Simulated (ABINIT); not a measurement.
# MnPt3 (Pm-3m) in ABINIT: single point with PBE

Aim: the single point of MnPt3 with PBE.

Everything below comes from runs of ABINIT 10.8.3 (patched build). Logs are shortened: lines on timing, memory, paths and dates and some standing lists are left out, and cuts for length are marked. The log counts tension as positive stress, the text compression.

### 1 The undisturbed crystal

The structure is cubic, space group Pm-3m (No. 221). The conventional cell has a = 3.900 Å, b = 3.900 Å, c = 3.900 Å, α = 90.00°, β = 90.00°, γ = 90.00°. Pt (site symmetry 4/mmm) is surrounded by 8 Pt at 2.76 Å and 4 Mn at 2.76 Å. Mn (site symmetry m-3m) is surrounded by 12 Pt at 2.76 Å.

### 2 Single point, PBE, collinear spin, ferromagnetic start (atoms moved at random, drawn with an rms of 0.05 Å)

run.abi

```
pp_dirpath "./"
pseudos "Pt.GGA_PBE-JTH.xml, Mn.GGA_PBE-JTH.xml"

acell 3*1.0
rprim
     7.3699318860     0.0000000000     0.0000000000
     0.0000000000     7.3699318860     0.0000000000
     0.0000000000     0.0000000000     7.3699318860
ntypat 2
znucl 78 25
natom 4
typat 1 1 1 2
xred
     0.5050810000     0.4934530000     0.0034960000
     0.5034090000    -0.0146590000     0.5038460000
    -0.0059260000     0.5013850000     0.5078790000
    -0.0006660000    -0.0054110000     0.0120760000
chkprim 0
chksymtnons 0
tolsym 1.0e-6

ecut 26.0
pawecutdg 48.0
pawxcdev 0

kptopt 1
ngkpt 7 7 7
nshiftk 1
shiftk 0.0 0.0 0.0

ixc 11

nband 28
occopt 3
tsmear 0.05 eV

nsppol 2
spinat
     0.0000000000     0.0000000000     0.0000000000
     0.0000000000     0.0000000000     0.0000000000
     0.0000000000     0.0000000000     0.0000000000
     0.0000000000     0.0000000000     4.0000000000

nstep 100
tolvrs 1.0e-9

iomode 3
prtwf 0
prteig 0
prtebands 0
prtden 1
prtvha 1
prtvclmb 1
prtpot 1
```

Potentials or basis: JTH PAW PBE v2.0.

Run with:

```console
> mpirun --bind-to none -np 4 abinit run.abi > log 2>&1
```

run.abo:

```text
.Version 10.8.3 of ABINIT
 Symmetries : space group P1 (#  1); Bravais aP (primitive triclinic)
================================================================================
 Values of the parameters that define the memory need of the present run
     intxc =       0    ionmov =       0      iscf =      17    lmnmax =      18
     lnmax =       6     mgfft =      36  mpssoang =       3    mqgrid =    3001
     natom =       4  nloc_mem =       2    nspden =       2   nspinor =       1
    nsppol =       2      nsym =       1    n1xccc =       1    ntypat =       2
    occopt =       3   xclevel =       2
       mpw =        2552          nfft =       46656          nkpt =         172
Pmy_natom=         1
 PAW method is used; the additional fine FFT grid is defined by:
   mgfftf=        48    nfftf =    110592
================================================================================
================================================================================

--------------------------------------------------------------------------------
------------- Echo of variables that govern the present computation ------------
--------------------------------------------------------------------------------
 -outvars: echo values of preprocessed input variables --------
            acell      1.0000000000E+00  1.0000000000E+00  1.0000000000E+00 Bohr
              amu      1.95080000E+02  5.49380500E+01
          chkprim           0
      chksymtnons           0
             ecut      2.60000000E+01 Hartree
                       outvar_i_n : Printing only first  50 k-points.
              ixc          11
                       outvar_i_n : Printing only first  50 k-points.
         kptrlatt        7    0    0      0    7    0      0    0    7
          kptrlen      5.15895232E+01
            natom           4
            nband          28
            ngfft          36      36      36
          ngfftdg          48      48      48
             nkpt         172
           nspden           2
           nsppol           2
            nstep         100
             nsym           1
           ntypat           2
                       prtocc : prtvol=0, do not print more k-points.
                       1.000000  1.000000  1.000000  1.000000  1.000000  1.000000
                       1.000000  1.000000  1.000000  1.000000  1.000000  1.000000
                       1.000000  1.000000  1.000000  1.000000  1.000000  1.000000
                       1.000000  1.000000  1.000000  1.000000  1.000000  0.000000
                       0.000000  0.000000  0.000000  0.000000
                       1.000000  1.000000  1.000000  1.000000  1.000000  1.000000
                       1.000000  1.000000  1.000000  1.000000  1.000000  1.000000
                       1.000000  1.000000  1.000000  1.000000  1.000000  1.000000
                       1.000000  1.000000  1.000000  1.000000  1.000000  0.000000
                       0.000000  0.000000  0.000000  0.000000
                       1.000000  1.000000  1.000000  1.000000  1.000000  1.000000
[... 476 lines left out ...]
   0.99985    0.99983    0.98935    0.98791    0.98745    0.21267    0.00004    0.00003
   0.00003    0.00000    0.00000    0.00000
 prteigrs : prtvol=0 or 1, do not print more k-points.

 Eigenvalues (hartree) for nkpt= 172  k points, SPIN DOWN:
 kpt#   1, nband= 28, wtk=  0.00292, kpt=  0.0000  0.0000  0.0000 (reduced coord)
  -2.49849   -1.35271   -1.35271   -1.35267   -0.02630    0.07638    0.10796    0.10818
   0.11046    0.11068    0.11092    0.22982    0.23006    0.23056    0.29265    0.29295
   0.33640    0.35328    0.35353    0.35374    0.40006    0.40161    0.40195    0.41022
   0.41142    0.42403    0.42414    0.42421
      occupation numbers for kpt#   1
   1.00000    1.00000    1.00000    1.00000    1.00000    1.00000    1.00000    1.00000
   1.00000    1.00000    1.00000    1.00000    1.00000    1.00000    1.00000    1.00000
   0.01612    0.00000    0.00000    0.00000    0.00000    0.00000    0.00000    0.00000
   0.00000    0.00000    0.00000    0.00000
 prteigrs : prtvol=0 or 1, do not print more k-points.

--- !EnergyTerms
iteration_state     : {dtset: 1, }
comment             : Components of total free energy in Hartree
kinetic             :  3.66929506950163E+01
hartree             :  3.20254033535789E+01
xc                  : -1.24213927270459E+01
Ewald energy        : -1.60301538880505E+02
psp_core            :  1.41101727256315E+01
local_psp           : -9.55127470847385E+01
PAW spherical_terms : -5.27772925280528E-01
internal            : -1.85934924843343E+02
'-kT*entropy'       : -8.71508317298816E-04
total_energy        : -1.85935796351661E+02
total_energy_eV     : -5.05957077147910E+03
...

--- !EnergyTermsDC
iteration_state     : {dtset: 1, }
comment             : '"Double-counting" decomposition of free energy'
band_energy         : -6.22738875780433E+00
Ewald energy        : -1.60301538880505E+02
psp_core            :  1.41101727256315E+01
xc_dc               : -2.95020975123478E+01
PAW spherical_terms : -4.01406547980459E+00
internal            : -1.85934917904830E+02
'-kT*entropy'       : -8.71508317298816E-04
total_energy_dc     : -1.85935789413148E+02
total_energy_dc_eV  : -5.05957058267254E+03
...

--- !EnergyTermsWithPAWCore
iteration_state     : {dtset: 1, }
comment             : 'Components of total free energy, including PAW core contributions'
Total energy        : -5.63999087564047E+04
Total energy DC     : -5.63999087494662E+04
Total energy (eV)   : -1.53471970140861E+06
Total energy DC (eV): -1.53471970121981E+06
...

 Cartesian components of stress tensor (hartree/bohr^3)
  sigma(1 1)= -1.99575234E-04  sigma(3 2)=  1.70626622E-06
  sigma(2 2)= -1.94349534E-04  sigma(3 1)=  4.10992984E-06
  sigma(3 3)= -1.92166694E-04  sigma(2 1)=  9.71300889E-06

-Cartesian components of stress tensor (GPa)         [Pressure=  5.7478E+00 GPa]
- sigma(1 1)= -5.87170611E+00  sigma(3 2)=  5.02000853E-02
- sigma(2 2)= -5.71796071E+00  sigma(3 1)=  1.20918311E-01
- sigma(3 3)= -5.65373932E+00  sigma(2 1)=  2.85766588E-01

== END DATASET(S) ==============================================================
================================================================================

 -outvars: echo values of variables after computation  --------
            acell      1.0000000000E+00  1.0000000000E+00  1.0000000000E+00 Bohr
           etotal     -1.8593578941E+02
            fcart     -8.1962241927E-03 -4.8134424172E-03  2.9483377711E-03
                      -6.9552946273E-03  1.4876666503E-02  1.8592670360E-03
                       1.2588605135E-02 -1.1472118202E-02 -1.4738932411E-03
                       2.5629136849E-03  1.4088941170E-03 -3.3337115660E-03
            rprim      7.3699318860E+00  0.0000000000E+00  0.0000000000E+00
                       0.0000000000E+00  7.3699318860E+00  0.0000000000E+00
                       0.0000000000E+00  0.0000000000E+00  7.3699318860E+00
           strten     -1.9957523434E-04 -1.9434953413E-04 -1.9216669354E-04
                       1.7062662176E-06  4.1099298393E-06  9.7130088871E-06
           xangst      1.9698158987E+00  1.9244666987E+00  1.3634399991E-02
                       1.9632950987E+00 -5.7170099961E-02  1.9649993987E+00
                      -2.3111399984E-02  1.9554014987E+00  1.9807280986E+00
                      -2.5973999982E-03 -2.1102899986E-02  4.7096399968E-02
             xred      5.0508100000E-01  4.9345300000E-01  3.4960000000E-03
                       5.0340900000E-01 -1.4659000000E-02  5.0384600000E-01
                      -5.9260000000E-03  5.0138500000E-01  5.0787900000E-01
                      -6.6600000000E-04 -5.4110000000E-03  1.2076000000E-02
 Calculation completed.
```

It took 4.9 min on 4 MPI ranks of AMD EPYC 9R45 (Zen 5), shared host; peak memory 1.2 GiB.

What came out:

```
Free energy                                           : -5059.5706 eV
Pressure                                              : 5.7 GPa
Largest force                                         : 0.879 eV/Å
Band gap on the k mesh                                : none (metal or under the smearing width)
Net moment                                            : 4.23 μB per cell
Site moments                                          : Pt +0.15; Mn +3.65 μB
Valence electrons inside the program's atomic spheres : Pt 8.66; Mn 13.08
```

Forces in eV/Å, atoms in the order of the input:
```
Pt  -0.421 -0.248  0.152
Pt  -0.358  0.765  0.096
Pt   0.647 -0.590 -0.076
Mn   0.132  0.072 -0.171
```

Stress tensor (GPa, compression positive):
```
 5.87 -0.29 -0.12
-0.29  5.72 -0.05
-0.12 -0.05  5.65
```

The run has no spin-orbit coupling, so splittings on Pt are missing.
